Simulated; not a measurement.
# PtTeSe (TePtSe-type): one cell under locks on the spin

What does it cost to force the spins of PtTeSe (TePtSe-type) into other sizes and orders? Cell and atoms stay fixed.

Computed with an electronic-structure code (DFT PBEsol+U (U = 4 eV, J = 0.5 eV on Pt d), plane waves, PAW, no spin–orbit coupling unless a run says so, unless a step's input says otherwise).

6 further runs of the same task are left out: 6 that didn't finish.

**1. Starting point**

It takes space group P3m1 (No. 156, trigonal). Conventional cell: a = 3.908 Å, b = 3.908 Å, c = 5.342 Å, α = 90.00°, β = 90.00°, γ = 120.00°. Pt (site symmetry 3m) has 3 Se at 2.59 Å and 3 Te at 2.65 Å as nearest neighbours. Se (site symmetry 3m) is surrounded by 3 Pt at 2.59 Å. Around Te (site symmetry 3m) lie 3 Pt at 2.65 Å.

Structure file:

```cif
data_structure
_symmetry_space_group_name_H-M 'P 1'
_symmetry_Int_Tables_number 1
_cell_length_a 3.9077
_cell_length_b 6.6190
_cell_length_c 10.6848
_cell_angle_alpha 36.183
_cell_angle_beta 90.000
_cell_angle_gamma 107.169
_cell_volume 141.30
loop_
_atom_site_label
_atom_site_type_symbol
_atom_site_fract_x
_atom_site_fract_y
_atom_site_fract_z
_atom_site_occupancy
Pt1 Pt 0.33333 0.66667 0.16291 1
Se1 Se 0.66667 0.33333 0.21078 1
Te1 Te 0.00000 0.00000 0.12631 1
Pt2 Pt 0.33333 0.66667 0.66291 1
Se2 Se 0.66667 0.33333 0.71078 1
Te2 Te 0.00000 0.00000 0.62631 1
```

The runs: ferromagnetic start, free, symmetry kept, no search; ferromagnetic start, free, natural orbitals of the symmetric run filled by rank; total moment locked, 6.00 μB per cell; ferrimagnetic site moments held at first, then free; total moment held at first, then free, 4.00 μB per cell; antiferromagnetic start, free.

**2. Ferromagnetic start, free, symmetry kept, no search**

input.yaml

```yaml
crystal:
  lattice:
    - [3.9076679, 0.0, 0.0]
    - [-1.95383395, 3.38413967, 5.34241515]
    - [0.0, 0.0, 10.6848303]
  atoms:
    - { symbol: Pt, position: [0.3333333333, 0.6666666667, 0.1629094967], spin: 4.0 }
    - { symbol: Se, position: [0.6666666667, 0.3333333333, 0.2107826683] }
    - { symbol: Te, position: [0.0, 0.0, 0.126307335] }
    - { symbol: Pt, position: [0.3333333333, 0.6666666667, 0.6629094967], spin: 4.0 }
    - { symbol: Se, position: [0.6666666667, 0.3333333333, 0.7107826683] }
    - { symbol: Te, position: [0.0, 0.0, 0.626307335] }
basis:
  ecutwfc: 420
  ecutrho_ratio: 4
kpoints:
  mp_grid: { grid: [6, 6, 6] }
hamiltonian:
  xc: pbesol
  hubbard:
    sites:
      - { site: 0, l: d, u: 4.0, j: 0.5 }
      - { site: 3, l: d, u: 4.0, j: 0.5 }
scf:
  occupations: { method: gaussian, width: 0.05 }
  lower_state_search: "off"
  max_iter: 150
output:
  forces: true
  stress: true
  eigenvalues: true
  populations: true
  hubbard: { sites: [{ site: 0, l: d }, { site: 3, l: d }] }
magnetization:
  spin_polarized: true
```

Started as:

```console
dft run input.yaml --threads 4 --pin off --max-ram 6144MiB --backend cpu --events-out ev --progress --plain --runs-dir out
```

Log, shortened:

```text
Warning: RAYON_NUM_THREADS=4 ignored (pool sized by the plan → 4); use --threads N
Pt: projections on atomic orbitals take those of the free atom [Kr 4d10 4f14] 5s2 5p6 5d9 6s1, of charge +0.00 (hamiltonian.pseudopotentials.projection_atoms); the dataset's partial waves leave at most 9.1e-5 of an orbital's norm unspanned inside its sphere
Se: projections on atomic orbitals take those of the free atom [Ar] 3d10 4s2 4p4, of charge +0.00 (hamiltonian.pseudopotentials.projection_atoms); the dataset's partial waves leave at most 2.3e-6 of an orbital's norm unspanned inside its sphere
Te: projections on atomic orbitals take those of the free atom [Kr] 4d10 5s2 5p4, of charge +0.00 (hamiltonian.pseudopotentials.projection_atoms); the dataset's partial waves leave at most 7.8e-6 of an orbital's norm unspanned inside its sphere
[...]
Pseudopotentials: kind: paw
[...]
WARN: the starting moments were not kept: the SCF closed with an absolute magnetisation of 1.5e-5 μB, where they sum to 8 μB in size (2 sites). That is at most 0.1 of that sum. Measured as dr2_m measures the in/out step, that magnetisation stands 1.6e-11 eV from none, at or under the [...]
  Pt0 d_5D: site group C3v (3m); on the run's cell Cs (m)
  Pt0 d_5D up     Tr n = 4.4802  λ = 0.769 0.770 0.979 0.981 0.981  [yz 0.63 E(1.00)/A'(1.00) | xz 0.63 E(1.00)/A''(1.00) | z2 0.98 A1(0.98)/A'(1.00) | 2× xy 0.31 E(0.99)/A'(0.50)]
  Pt0 d_5D dn     Tr n = 4.4802  λ = 0.769 0.770 0.979 0.981 0.981  [yz 0.63 E(1.00)/A'(1.00) | xz 0.63 E(1.00)/A''(1.00) | z2 0.98 A1(0.98)/A'(1.00) | 2× xy 0.31 E(0.99)/A'(0.50)]
  Pt3 d_5D: site group C3v (3m); on the run's cell Cs (m)
  Pt3 d_5D up     Tr n = 4.4802  λ = 0.769 0.770 0.979 0.981 0.981  [yz 0.63 E(1.00)/A'(1.00) | xz 0.63 E(1.00)/A''(1.00) | z2 0.98 A1(0.98)/A'(1.00) | 2× xy 0.31 E(0.99)/A'(0.50)]
  Pt3 d_5D dn     Tr n = 4.4802  λ = 0.769 0.770 0.979 0.981 0.981  [yz 0.63 E(1.00)/A'(1.00) | xz 0.63 E(1.00)/A''(1.00) | z2 0.98 A1(0.98)/A'(1.00) | 2× xy 0.31 E(0.99)/A'(0.50)]
  Tr n, λ and their labels are of the run-group-symmetrised matrices; stabiliser: 8 of 8 elements of G0×{1,Θ} (closed), max defect 3.1e-6 at τ = 9.2e-5
```

Wall time 61 s (4 threads of Intel Xeon Platinum 8259CL at 2.50GHz (Skylake/Cascade Lake), shared host); peak memory 1.4 GiB.

It ends with no gap, pressure -2.3 GPa, no moment over 0.05 μB in any sphere, largest force component 0.10 eV/Å, 4 symmetry operations imposed.

The shells' filling, with natural orbitals sorted by occupation:

```tsv
shell	channel	electrons	over 0.8	0.2 to 0.8	under 0.2
Pt 5d (atom 1)	up	4.48	3	2	0
Pt 5d (atom 1)	down	4.48	3	2	0
```

**3. Ferromagnetic start, free, natural orbitals of the symmetric run filled by rank**

input.yaml, as its differences from that of step 2:

```diff
@@ -21,4 +21,34 @@
     sites:
-      - { site: 0, l: d, u: 4.0, j: 0.5 }
-      - { site: 3, l: d, u: 4.0, j: 0.5 }
+      - { site: 0, l: d, u: 4.0, j: 0.5, starting_ns: [{ spin: up, occupation_matrix: s0up }, { spin: down, occupation_matrix: s0down }] }
+      - { site: 3, l: d, u: 4.0, j: 0.5, starting_ns: [{ spin: up, occupation_matrix: s3up }, { spin: down, occupation_matrix: s3down }] }
+    occupation_matrices:
+      s0up:
+        matrix:
+          - [0.97, 0.0, 0.0, 0.0, 0.0]
+          - [0.0, 0.97, 0.0, 0.0, 0.0]
+          - [0.0, 0.0, 0.97, 0.0, 0.0]
+          - [0.0, 0.0, 0.0, 0.97, 0.0]
+          - [0.0, 0.0, 0.0, 0.0, 0.97]
+      s0down:
+        matrix:
+          - [0.02, 0.0, 0.0, 0.0, 0.0]
+          - [0.0, 0.37243, 0.0, 0.0, 0.45891]
+          - [0.0, 0.0, 0.02, 0.0, 0.0]
+          - [0.0, 0.0, 0.0, 0.02, 0.0]
+          - [0.0, 0.45891, 0.0, 0.0, 0.61757]
+      s3up:
+        matrix:
+          - [0.97, 0.0, 0.0, 0.0, 0.0]
+          - [0.0, 0.97, 0.0, 0.0, 0.0]
+          - [0.0, 0.0, 0.97, 0.0, 0.0]
+          - [0.0, 0.0, 0.0, 0.97, 0.0]
+          - [0.0, 0.0, 0.0, 0.0, 0.97]
+      s3down:
+        matrix:
+          - [0.02, 0.0, 0.0, 0.0, 0.0]
+          - [0.0, 0.37243, 0.0, 0.0, 0.45891]
+          - [0.0, 0.0, 0.02, 0.0, 0.0]
+          - [0.0, 0.0, 0.0, 0.02, 0.0]
+          - [0.0, 0.45891, 0.0, 0.0, 0.61757]
+    ns_hold: { iters: 10 }
 scf:
@@ -33,2 +63,6 @@
   hubbard: { sites: [{ site: 0, l: d }, { site: 3, l: d }] }
+  write_density: true
+  write_potential: true
+  elf: true
+  volumetric_format: npy
 magnetization:
```

The typed matrices put 0.97 on the chosen orbitals and 0.02 on the others, and are held for 10 cycles.

Started as:

```console
dft run input.yaml --threads 4 --pin off --max-ram 6144MiB --backend cpu --events-out ev --progress --plain --runs-dir out
```

Log, shortened:

```text
Warning: RAYON_NUM_THREADS=4 ignored (pool sized by the plan → 4); use --threads N
Pt: projections on atomic orbitals take those of the free atom [Kr 4d10 4f14] 5s2 5p6 5d9 6s1, of charge +0.00 (hamiltonian.pseudopotentials.projection_atoms); the dataset's partial waves leave at most 9.1e-5 of an orbital's norm unspanned inside its sphere
Se: projections on atomic orbitals take those of the free atom [Ar] 3d10 4s2 4p4, of charge +0.00 (hamiltonian.pseudopotentials.projection_atoms); the dataset's partial waves leave at most 2.3e-6 of an orbital's norm unspanned inside its sphere
[...]
WARN: the starting moments were not kept: the SCF closed with an absolute magnetisation of 1.2e-5 μB, where they sum to 8 μB in size (2 sites). That is at most 0.1 of that sum. Measured as dr2_m measures the in/out step, that magnetisation stands 6.0e-12 eV from none, at or under the [...]
WARN: hamiltonian.hubbard: on 2 of 4 specified blocks the occupation matrix of this SCF's result fails the test of the specified filling. At site 0 ↓ (sites count from 0 in the list of atoms of the cell that this SCF solves) the least filled combination of the orbitals specified full has [...]
  Pt3 d_5D: site group C3v (3m); on the run's cell Cs (m)
  Pt3 d_5D up     Tr n = 4.4802  λ = 0.769 0.770 0.979 0.981 0.981  [2× yz 0.32 E(1.00)/A'(0.50) | z2 0.98 A1(0.98)/A'(1.00) | 2× xy 0.31 E(0.99)/A'(0.50)]
  Pt3 d_5D dn     Tr n = 4.4802  λ = 0.769 0.770 0.979 0.981 0.981  [2× yz 0.32 E(1.00)/A'(0.50) | z2 0.98 A1(0.98)/A'(1.00) | 2× xy 0.31 E(0.99)/A'(0.50)]
  specified occupation → Pt3 d_5D up: matrix, ‖Δ‖_F = 0.2838, Tr Δ = +0.3698, displaced = 0.2157, d_λ = 0.2838; orbital distance = 0.0000
  specified occupation → Pt3 d_5D dn: matrix, ‖Δ‖_F = 1.7226, Tr Δ = -3.4302, displaced = 1.7151, d_λ = 1.7226; orbital distance = 0.7071
  Tr n, λ and their labels are of the run-group-symmetrised matrices; stabiliser: 8 of 8 elements of G0×{1,Θ} (closed), max defect 1.4e-6 at τ = 2.4e-4
```

Run time: 85 s. Hardware: 4 threads of Intel Xeon Platinum 8259CL at 2.50GHz (Skylake/Cascade Lake), shared host; peak memory 1.4 GiB.

End state: no gap, pressure -2.3 GPa, no moment over 0.05 μB in any sphere, largest force component 0.10 eV/Å, 4 symmetry operations imposed. The program reports that the typed filling wasn't kept.

The shells' filling, with natural orbitals sorted by occupation:

```tsv
shell	channel	electrons	over 0.8	0.2 to 0.8	under 0.2
Pt 5d (atom 1)	up	4.48	3	2	0
Pt 5d (atom 1)	down	4.48	3	2	0
```

Density in a lattice plane of the grid's cell (edges 3.91 and 10.68 Å, at 0.000 of the third edge), which holds Te.

Ten even steps from '0' (0.03 e/Å³) to '9' (13.62 e/Å³):
```
00000000
00000000
00000000
00000000
00000000
10000000
93000003
93000003
00000000
00000000
00000000
00000000
00000000
00000000
00000000
10000000
93000003
93000003
00000000
00000000
```
Columns run along the first of these edges and rows up along the second, over one cell in 8 and 20 even steps from the bottom left corner. Atoms in the plane (fractional): Te at (0.00, 0.13), Te at (0.00, 0.63).

ELF in the same plane.

Ten even steps from ' ' (0.01) to '@' (0.72):
```
  ..::======::..
    --##@@##--  
    --##@@##--  
::....==##==....
@@%%--......--%%
**##%%--  --%%##
  ::##++..++##::
  ::**++--++**::
==++##======##++
====----------==
  ..::======::..
    --##@@##--  
    --##@@##--  
::....==##==....
@@%%--......--%%
**##%%--  --%%##
  ::##++..++##::
  ::**++--++**::
==++##======##++
====----------==
```
Columns run along the first of these edges and rows up along the second, over one cell in 8 and 20 even steps from the bottom left corner. Atoms in the plane (fractional): Te at (0.00, 0.13), Te at (0.00, 0.63).

Both are smooth fields of the valence electrons: close to the nuclei they are not physical.

The highest ELF values outside the cores: 0.86 beside Se, off the lines to its neighbours, 0.9 Å from Se; 0.80 on the Se–Pt line, 0.9 Å from Se; 0.80 in the shell around Se, 0.8 Å from Se.

ELF in the plane through atom 1 (Pt) and two of its nearest Se neighbours, 7.2 Å on a side, that atom in the middle and its first bond to the right.

Ten even steps from ' ' (0.01) to '@' (0.82):
```
----------::::::++##%%%%@@%%**::  ::**####********
==******++----++%%@@@@@@@@@@%%++..::**%%####******
**%%%%%%##----##@@%%==--**@@@@**::..++%%%%%%######
**%%%%%%##==--##@@##--::++@@@@**..  ::**########++
++##****++----++##%%%%##%%@@##==..    ..::----::..
------------::::==##%%@@%%##++::      ..::::....  
==++******++--::::--====------::..::--++######**--
****++++++++====------========----++##@@@@@@@@@@##
**++::....--++**==--**####%%**----##@@%%****%%@@@@
**==      ::++##==--**%%%%%%**----%%@@**::::**@@@@
**++..    --++**==--**######**----##%%%%++++%%@@%%
##**++++++++**++==--==++======--::==**%%%%@@@@%%**
**######****==--::----====++++==::..--++****++==--
..::--==--::..  ..--++******++++==::::------------
  ........      ::++**++==----==++++----++****##++
--==++++==::....--****--      --++**====##%%%%%%**
**%%%%@@%%++::..==##**--      --++##====##%%%%%%**
##%%@@@@@@##--..--####**--::--++****==--++******==
##%%@@@@%%**--  ..++######******++==------------==
```
Atoms in the plane (Å from the middle): Pt (-2.9, 2.6), Pt (0.0, 0.0), Se (-0.4, 2.6), Te (-2.6, -0.1), Pt (2.9, -2.6), Se (2.6, 0.0), Te (0.3, -2.6).

(Part 1 of 3 ends here.)
